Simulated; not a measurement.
# MgBr2 (P-3m1) in the unnamed code: notebook

The runs below take MgBr2 through band structure, with HSE06, PBE0.

Everything below comes from runs of the unnamed code. Logs are shortened: lines on timing, memory, paths and dates and some standing lists are left out, and cuts for length are marked.

## Step 1: Starting point

It takes space group P-3m1 (No. 164, trigonal). Conventional cell: a = 3.810 Å, b = 3.810 Å, c = 6.260 Å, α = 90.00°, β = 90.00°, γ = 120.00°. Br (site symmetry 3m) has 3 Mg at 2.70 Å as nearest neighbours. Mg (site symmetry -3m) is surrounded by 6 Br at 2.70 Å.

## Step 2: Band structure, HSE06

Contents of input:

```
crystal:
  lattice:
    - [3.81, 0.0, 0.0]
    - [-1.905, 3.2995567884, 0.0]
    - [0.0, 0.0, 6.26]
  atoms:
    - { symbol: Br, position: [0.6666666667, 0.3333333333, 0.75] }
    - { symbol: Br, position: [0.3333333333, 0.6666666667, 0.25] }
    - { symbol: Mg, position: [0.0, 0.0, 0.0] }
hamiltonian:
  xc: hse06
  pseudopotentials: { kind: paw }
kpoints:
  mp_grid: { grid: [6, 6, 4] }
  band_path:
    path:
      - [[0.0, 0.0, 0.0], [0.5, 0.0, 0.0], [0.3333333333, 0.3333333333, 0.0], [0.0, 0.0, 0.0], [0.0, 0.0, 0.5], [0.5, 0.0, 0.5], [0.3333333333, 0.3333333333, 0.5], [0.0, 0.0, 0.5]]
      - [[0.5, 0.0, 0.5], [0.5, 0.0, 0.0]]
      - [[0.3333333333, 0.3333333333, 0.0], [0.3333333333, 0.3333333333, 0.5]]
    npoints: 4
scf:
  occupations: { method: fermi_dirac, width: 0.05 }
  n_extra_bands: 7
output:
  forces: true
  stress: true
  eigenvalues: true
  fatbands: false
  write_density: true
  write_potential: true
  elf: true
  volumetric_format: npy
```

Potentials or basis: unnamed-code PAW.

The program printed:

```text
Warning: output.stress: scf.convergence.dr2_threshold = 1e-7 eV (the SCF's general default) is looser than the 3e-10 eV advised for a printed stress (1e-10 eV for each atom of the cell: 3). What an SCF threshold leaves in a stress goes as its square root, and in the free energy as the threshold itself, and one threshold admits the most on a small cell: of the crystals measured, under no hybrid functional and no lock of the moments, on runs that ended without the residual-converged pass, on stresses that held no estimate of that error, the worst erred by over 100 MPa in a component at 1e-7 eV an atom and by under 5 at 1e-10. Set scf.convergence.dr2_threshold to 3e-10 eV or tighter. The threshold is an SCF's pass mark: one that does not reach it within its budget of iterations ends unconverged, or closes short of it on a stop that the run arms, and scf.convergence.dr2_threshold's page says what that costs each kind of run
Warning: output.stress: scf.exx.energy_threshold = 1e-6 eV is looser than the 3e-8 eV advised for a stress under a hybrid functional (1e-8 eV for each atom of the cell: 3). Every SCF of the exchange loop can meet its threshold on dr2 while the loop round them stops early: no threshold on dr2 bounds what that leaves in the stress. Set scf.exx.energy_threshold to 3e-8 eV or tighter. The threshold is the loop's pass mark: a loop that does not reach it within its budget of cycles ends unconverged, and scf.exx.energy_threshold's page has the law
scf.n_extra_bands = 7 over 12 filled bands (N_el = 24.0): the run solves 19 bands
GPUs: using 1 of 1 available (devices: 1).
Engine: dft, x86_64-unknown-linux-gnu
Pseudopotentials: kind: paw
Pseudopotential: Br, paw, valence charge 7, recommended cutoff 420 eV (normal), Br.paw
Pseudopotential: Mg, paw, valence charge 10, recommended cutoff 420 eV (normal), Mg.paw
Functional definition: HSE06
  parameter a = 0.25
  parameter omega = 0.11/bohr
  exchange = pbe_x - a*pbe_x_sr(omega) + a*exact_x_sr(omega)
  correlation = pbe_c
device memory: the entry about to start is reckoned to put 0.7 GiB on a device that reports 58.2 GiB free (of which the cap on the GPU budget leaves the run 18.0 GiB)
GPU FFT provider: cuFFT
GPU libraries: cuBLAS 13.8.2, cuFFT 12.4.0, cuSOLVER 12.3.4
Crystal: 3 atoms, lattice volume = 78.696 Å³
Basis set: ecut = 420 eV, 1521 PW (Γ), exchange–correlation on 54×54×90 points (8 copies of the dense FFT grid, shifted against one another)
Bands: 19, of which v1, the nominal top of the filled ones, is band 12 counted from 1 (11 counted from 0)
Symmetry: 12 space group operations
Space group: P-3m1 (ITA 164), of the structure as read, at distance tolerance 4.3e-5 Å
k-points: 24 of 144
Non-local potential: Br, projectors of the file, l = 0: 2, l = 1: 2, l = 2: 2
Non-local potential: Mg, projectors of the file, l = 0: 3, l = 1: 2, l = 2: 1
PAW form: soft (Blöchl's): semilocal exchange-correlation on the pseudo side does not see the compensation charge
PAW frozen core: Br, regenerated for the run's functional, and the local potential with it (the file was generated under x = pbe(κ = 0.804, μ = 0.2195149727645171), c = pbe(β = 0.06672455060314922))
PAW frozen core: Mg, regenerated for the run's functional, and the local potential with it (the file was generated under x = pbe(κ = 0.804, μ = 0.2195149727645171), c = pbe(β = 0.06672455060314922))
PAW one-centre angular grid: Br, 110 points (default); XC on 64 Gauss nodes
PAW one-centre angular grid: Mg, 110 points (default); XC on 96 Gauss nodes
Initial density: superposition of atomic densities (neutral atoms: chi_scale 0, normalization atom), corrected by the library's trained network
Initial wavefunctions: pseudopotential atomic-orbital guess
GPU buffer pool allocated for 32805 grid points (all kernels)
GPU transforms: local potential and band sums: pruned to the plane-wave sphere, on 25×25×45
Functional: x = pbe(κ = 0.804, μ = 0.2195149727645171), c = pbe(β = 0.06672455060314922), warm-up for x = pbe(κ = 0.804, μ = 0.2195149727645171) + 0.25 (exact − pbe) at short range (hse, ω = 0.20786987370883472 Å⁻¹), c = pbe(β = 0.06672455060314922); HSE06 as pw.x's `hse` composes it (authors' and Libxc's form: `xc: wpbeh`)
SCF iter   1: F=—  HF=-7494.607405 eV  |F-HF|=—  |Δ(HF+E_count)|=         —  Δρ=1.64e-3  dr2=2.78e-3  ethr=1.77e-3  ⟨swp⟩=10.8  Hψ=2402  notcnv=0
preconditioner: auto → none  [insulator: Δε(μ)=4.245 eV  Ē_g=12.997 eV  σ=0.050 eV  W_gap=1.00  n_scr=22 (ndim 8)  ℏωp=16.7 eV  f_vac=0.025  D(μ)=0.00/eV (n_scr^D=0)]
iter 2 solved again at ethr=4.77e-7 eV; its pass at ethr=1.16e-5 eV (dr2=1.15e-4 eV) is discarded
SCF iter   2: F=-7494.606696 eV  HF=-7494.606733 eV  |F-HF|=3.73e-5  |Δ(HF+E_count)|=   6.72e-4  Δρ=3.39e-4  dr2=1.15e-4  ethr=4.77e-7  ⟨swp⟩=2.4  Hψ=2031  notcnv=0  defer=2
SCF 1 stopped early in 2 iterations: F = -7494.606696 eV  dr2 = 1.15e-4
device memory: the entry about to start is reckoned to put 1.3 GiB on a device that reports 57.3 GiB free (of which the cap on the GPU budget leaves the run 18.0 GiB)
GPU FFT provider: cuFFT
GPU libraries: cuBLAS 13.8.2, cuFFT 12.4.0, cuSOLVER 12.3.4
Initial density: handed on by an earlier stage of this run
Initial wavefunctions: those handed on with the density
GPU buffer pool allocated for 32805 grid points (all kernels)
[... 18 lines left out ...]
Exchange kernel: α = 0.2500, screened, ω = 0.2079 Å⁻¹, Wigner–Seitz truncation, v(0) = 1046.6019 eV·Å³, q-mesh 6×6×4, nearest image of the exchange supercell L = 22.86 Å, pair-density grid 18×18×27, without the augmentation charges, whose exchange is taken in its separable form by FFT convolution over the k-point mesh (sized by the pseudopotential files, 24×24×45 at the most), smooth part of the exact exchange by density-matrix convolution in up to 2.95 GiB of GPU memory as planned if the GPU has room (build and FFT work areas not counted)
Frozen-core exchange: fock
SCF iter   1: F=—  HF=-7498.901332 eV  |F-HF|=—  |Δ(HF+E_count)|=         —  Δρ=3.31e-5  dr2=3.99e-7  ethr=7.49e-7  ⟨swp⟩=4.3  Hψ=989  notcnv=0
preconditioner: auto → none  [insulator: Δε(μ)=5.479 eV  Ē_g=14.675 eV  σ=0.050 eV  W_gap=1.00  n_scr=22 (ndim 8)  ℏωp=16.7 eV  f_vac=0.027  D(μ)=0.00/eV (n_scr^D=0)]
SCF iter   2: F=—  HF=-7498.901333 eV  |F-HF|=—  |Δ(HF+E_count)|=   5.77e-7  Δρ=1.99e-5  dr2=1.70e-7  ethr=1.57e-9  ⟨swp⟩=4.0  Hψ=1214  notcnv=0
SCF iter   3: F=—  HF=-7498.901333 eV  |F-HF|=—  |Δ(HF+E_count)|=   4.68e-8  Δρ=5.81e-6  dr2=4.00e-8  ethr=6.20e-10  ⟨swp⟩=3.0  Hψ=956  notcnv=0
SCF iter   4: F=—  HF=-7498.901333 eV  |F-HF|=—  |Δ(HF+E_count)|=   9.30e-8  Δρ=4.03e-6  dr2=1.47e-8  ethr=1.05e-10  ⟨swp⟩=4.8  Hψ=1318  notcnv=0  defer=3
SCF iter   5: F=—  HF=-7498.901333 eV  |F-HF|=—  |Δ(HF+E_count)|=   5.39e-9  Δρ=2.01e-6  dr2=3.16e-9  ethr=5.69e-11  ⟨swp⟩=2.9  Hψ=820  notcnv=0  defer=1
SCF iter   6: F=-7498.901333 eV  HF=-7498.901333 eV  |F-HF|=1.04e-10  |Δ(HF+E_count)|=  7.72e-10  Δρ=5.46e-7  dr2=2.43e-10  ethr=8.85e-12  ⟨swp⟩=3.1  Hψ=900  notcnv=0  defer=1
SCF 3 converged in 6 iterations: F = -7498.901333 eV  dr2 = 2.43e-10
  Residual-converged pass: ⟨swp⟩=3.4  Hψ=1035  notcnv=0  max |occ|·‖R‖ = 5.3e-7 eV (tolerance 5.4e-7 eV)  dr2=2.42e-10  dr2_onsite=1.41e-11  max |Δocc| = 0.0e0
hybrid outer 2: dexx = +2.661e-7 eV, tail = 2.45e-8 eV, Δε = 1.61e-3 eV (about 5.34e-5 eV left of the loop's levels), ΔF = 3.78e-3 eV/Å (tail 1.51e-3)
GPU FFT provider: cuFFT
GPU libraries: cuBLAS 13.8.2, cuFFT 12.4.0, cuSOLVER 12.3.4
GPU buffer pool allocated for 32805 grid points (all kernels)
GPU transforms: local potential and band sums: pruned to the plane-wave sphere, on 25×25×45
Exchange kernel: α = 0.2500, screened, ω = 0.2079 Å⁻¹, Wigner–Seitz truncation, v(0) = 1046.6019 eV·Å³, q-mesh 6×6×4, nearest image of the exchange supercell L = 22.86 Å, pair-density grid 18×18×27, without the augmentation charges, whose exchange is taken in its separable form by FFT convolution over the k-point mesh (sized by the pseudopotential files, 24×24×45 at the most), smooth part of the exact exchange by density-matrix convolution in up to 2.95 GiB of GPU memory as planned if the GPU has room (build and FFT work areas not counted)
Frozen-core exchange: fock
SCF iter   1: F=—  HF=-7498.901333 eV  |F-HF|=—  |Δ(HF+E_count)|=         —  Δρ=8.00e-7  dr2=1.86e-10  ethr=5.10e-10  ⟨swp⟩=6.2  Hψ=1104  notcnv=0
preconditioner: auto → none  [insulator: Δε(μ)=5.479 eV  Ē_g=14.674 eV  σ=0.050 eV  W_gap=1.00  n_scr=22 (ndim 8)  ℏωp=16.7 eV  f_vac=0.027  D(μ)=0.00/eV (n_scr^D=0)]
SCF iter   2: F=-7498.901333 eV  HF=-7498.901333 eV  |F-HF|=3.64e-11  |Δ(HF+E_count)|=  3.36e-10  Δρ=3.38e-7  dr2=6.80e-11  ethr=1.00e-12  ⟨swp⟩=4.0  Hψ=1240  notcnv=0
SCF 4 converged in 2 iterations: F = -7498.901333 eV  dr2 = 6.80e-11
  Residual-converged pass: ⟨swp⟩=2.0  Hψ=527  notcnv=0  max |occ|·‖R‖ = 1.1e-6 eV (tolerance 1.1e-6 eV)  dr2=6.79e-11  dr2_onsite=4.78e-12  max |Δocc| = 0.0e0
hybrid outer 3: dexx = +1.134e-10 eV, tail = 1.52e-10 eV, Δε = 2.21e-5 eV (about 2.95e-6 eV left of the loop's levels), ΔF = 5.48e-5 eV/Å (tail 9.49e-5)
device memory: the entry about to start is reckoned to put 0.4 GiB on a device that reports 55.0 GiB free (of which the cap on the GPU budget leaves the run 18.0 GiB)
NSCF: frozen V_eff on 39 k-points, pencils in batches of 32, up to order 84
hybrid SCF converged: 3 outer / 14 inner (+2 warm-up), last move |dexx| = 1.13e-10 eV, tail = 1.52e-10 eV
Stability not checked: this state was not tested for a lower state beside it, because the functional holds exact exchange (a hybrid, or Hartree-Fock), whose exchange loop this test does not read (fock_operator; see scf.lower_state_search)
Free energy (F): -7498.901333 eV
Frozen-core exchange: fock
Harris-Foulkes:  -7498.901333 eV  (|F-HF|=3.64e-11)
Internal energy: -7498.901333 eV  (E = F + TS)
E sigma→0 (E₀):  -7498.901333 eV
Fermi energy:    4.822577 eV
--- Per-component energies (eV) ---
  E_band       = -451.433470
  E_kinetic    = 343.099125
  E_local      = -2328.423541  (includes V_loc(G=0)·N_el)
  E_nonlocal   = 234.727145
  E_hartree    = 824.923195
  E_xc         = -440.839217
  E_vxc        = -197.286763  (∫ρ·V_xc dr)
  E_exx        = -77.959959  (= α·E_x^exact, valence–valence)
  E_paw        = -4829.694487  (= ΣΔE_a)
  E_vpaw       = 2.524209  (= ΣTr[D̂ρ^β])
  E_aug_tail   = -0.000008  (compensation charges beyond the density's cutoff)
  E_ewald      = -1223.972271
  E_core_change = -0.761317  (= ΣΔE_core)
  E_smearing   = -0.000000  (= −TS)
  E_closure    = -0.000000  (closes the sum)
  Σ components = -7498.901333   (vs F -7498.901333, Δ=0.00e0)
--- Forces (eV/Å), atoms counted from 1 ---
  atom   1  Br    -0.00000000    -0.00000000     0.49497902
  atom   2  Br    -0.00000000     0.00000000    -0.49497902
  atom   3  Mg     0.00000000    -0.00000000     0.00000000
  max |Σ_I F_I| component: 1.85e-17 eV/Å
--- Stress (GPa, compression-positive) ---
        0.200603       0.000000       0.000000
        0.000000       0.200603       0.000000
        0.000000       0.000000      -1.063121
  P = ⅓ Tr σ = -0.2206 GPa (-2.206 kbar)
--- Band table (eV; the first three rows and the last of 24) ---
  k-point 0: bands = ["-77.2095", "-42.1083", "-42.1083", "-42.1044", "-12.9402", "-12.2213", "-1.7268", "1.5769", "1.5769", "1.9970", "1.9970", "2.0525", "7.5317", "9.2589", "12.4141", "12.4141", "12.9117", "13.7126", "13.7126"]
  k-point 1: bands = ["-77.2095", "-42.1083", "-42.1083", "-42.1044", "-12.8625", "-12.3199", "-1.3592", "1.3667", "1.6249", "1.6249", "1.9459", "1.9459", "8.1737", "9.3026", "12.2919", "12.2919", "12.8409", "13.4632", "13.4632"]
  k-point 2: bands = ["-77.2095", "-42.1083", "-42.1083", "-42.1044", "-12.7380", "-12.4648", "-0.7377", "0.4835", "1.6979", "1.6979", "1.8700", "1.8700", "8.9100", "9.2475", "12.1996", "12.1996", "12.8094", "13.2444", "13.2444"]
  k-point 23: bands = ["-77.2093", "-42.1109", "-42.1109", "-42.1038", "-12.0514", "-12.0514", "-0.9769", "-0.8457", "-0.8457", "-0.2278", "1.4744", "1.4744", "9.8415", "10.4382", "10.4382", "12.7354", "13.4067", "14.1139", "14.1139"]
```

Wall time 50 s (1 × NVIDIA H100 80GB HBM3 with 2 threads of AMD EPYC 7R13 (Zen 3), shared host); peak memory 2.3 GiB.

Results:

```
Free energy             : -7498.9013 eV
Pressure                : -0.2 GPa
Largest force           : 0.495 eV/Å
Band gap on the k mesh  : 5.48 eV, direct
Band gap along the path : 5.48 eV, direct
```

Forces on the atoms (eV/Å):
```
Br   0.000  0.000  0.495
Br   0.000  0.000 -0.495
Mg   0.000  0.000  0.000
```

Levels at the corners of the path, in eV from the valence-band top:
| point | band 10 | band 11 | band 12 | band 13 | band 14 | band 15 |
| --- | --- | --- | --- | --- | --- | --- |
| Γ | -0.06 | -0.06 | 0.00 | 5.48 | 7.21 | 10.36 |
| M | -1.35 | -0.94 | -0.48 | 6.63 | 7.82 | 8.03 |
| K | -1.88 | -1.33 | -1.33 | 6.81 | 9.73 | 9.73 |
| Γ | -0.06 | -0.06 | 0.00 | 5.48 | 7.21 | 10.36 |
| A | -0.35 | -0.18 | -0.18 | 6.86 | 7.20 | 10.15 |
| L | -1.12 | -0.85 | -0.76 | 6.40 | 7.50 | 8.46 |
| H | -2.28 | -0.58 | -0.58 | 7.79 | 8.39 | 8.39 |
| A | -0.35 | -0.18 | -0.18 | 6.86 | 7.20 | 10.15 |
| L | -1.12 | -0.85 | -0.76 | 6.40 | 7.50 | 8.46 |
| M | -1.35 | -0.94 | -0.48 | 6.63 | 7.82 | 8.03 |
| K | -1.88 | -1.33 | -1.33 | 6.81 | 9.73 | 9.73 |
| H | -2.28 | -0.58 | -0.58 | 7.79 | 8.39 | 8.39 |

Caveat: the cell's inner coordinates are idealised or old, which leaves forces on the atoms; this functional lacks dispersion, which binds the layers, so the pressure and a relaxed spacing across them are unreliable; the PAW data sets come from PBE, with cores solved anew for the run's functional, which leaves a small shift of forces and pressure; the thresholds are loose for stress.

## Step 3: Band structure, PBE0

Changes to input since step 2:

```diff
@@ -10,3 +10,3 @@
 hamiltonian:
-  xc: hse06
+  xc: pbe0
   pseudopotentials: { kind: paw }
```

Potentials or basis: unnamed-code PAW.

Run time: 39 s. Hardware: 1 × NVIDIA H100 80GB HBM3 with 2 threads of AMD EPYC 7R13 (Zen 3), shared host; peak memory 2.1 GiB.

The run converged. Its results:

- Free energy: -7498.8849 eV
- Pressure: -0.2 GPa
- Largest force: 0.489 eV/Å
- Band gap on the k mesh: 6.18 eV, direct
- Band gap along the path: 6.18 eV, direct

Forces in eV/Å, atoms in the order of the input:
```
Br   0.000  0.000  0.489
Br   0.000  0.000 -0.489
Mg   0.000  0.000  0.000
```

Stress tensor (GPa, compression positive):
```
 0.18  0.00  0.00
 0.00  0.18  0.00
 0.00  0.00 -1.07
```

Levels at the corners of the path, in eV from the valence-band top:
```csv
point,band 8,band 9,band 10,band 11,band 12,band 13,band 14,band 15,band 16,band 17
Γ,-0.48,-0.48,-0.06,-0.06,0.00,6.18,7.92,11.12,11.12,11.61
M,-2.94,-2.00,-1.37,-0.96,-0.48,7.36,8.54,8.76,11.04,11.69
K,-2.45,-2.45,-1.91,-1.35,-1.35,7.56,10.48,10.48,11.20,12.30
Γ,-0.48,-0.48,-0.06,-0.06,0.00,6.18,7.92,11.12,11.12,11.61
A,-1.60,-0.36,-0.36,-0.19,-0.19,7.58,7.91,10.90,10.90,11.51
L,-3.45,-1.14,-1.13,-0.86,-0.77,7.13,8.22,9.19,10.03,11.92
H,-2.94,-2.94,-2.32,-0.59,-0.59,8.55,9.12,9.12,11.42,12.12
A,-1.60,-0.36,-0.36,-0.19,-0.19,7.58,7.91,10.90,10.90,11.51
L,-3.45,-1.14,-1.13,-0.86,-0.77,7.13,8.22,9.19,10.03,11.92
M,-2.94,-2.00,-1.37,-0.96,-0.48,7.36,8.54,8.76,11.04,11.69
K,-2.45,-2.45,-1.91,-1.35,-1.35,7.56,10.48,10.48,11.20,12.30
H,-2.94,-2.94,-2.32,-0.59,-0.59,8.55,9.12,9.12,11.42,12.12
```

Caveat: the cell's inner coordinates are idealised or old, which leaves forces on the atoms; this functional lacks dispersion, which binds the layers, so the pressure and a relaxed spacing across them are unreliable; the PAW data sets come from PBE, with cores solved anew for the run's functional, which leaves a small shift of forces and pressure; the thresholds are loose for stress.
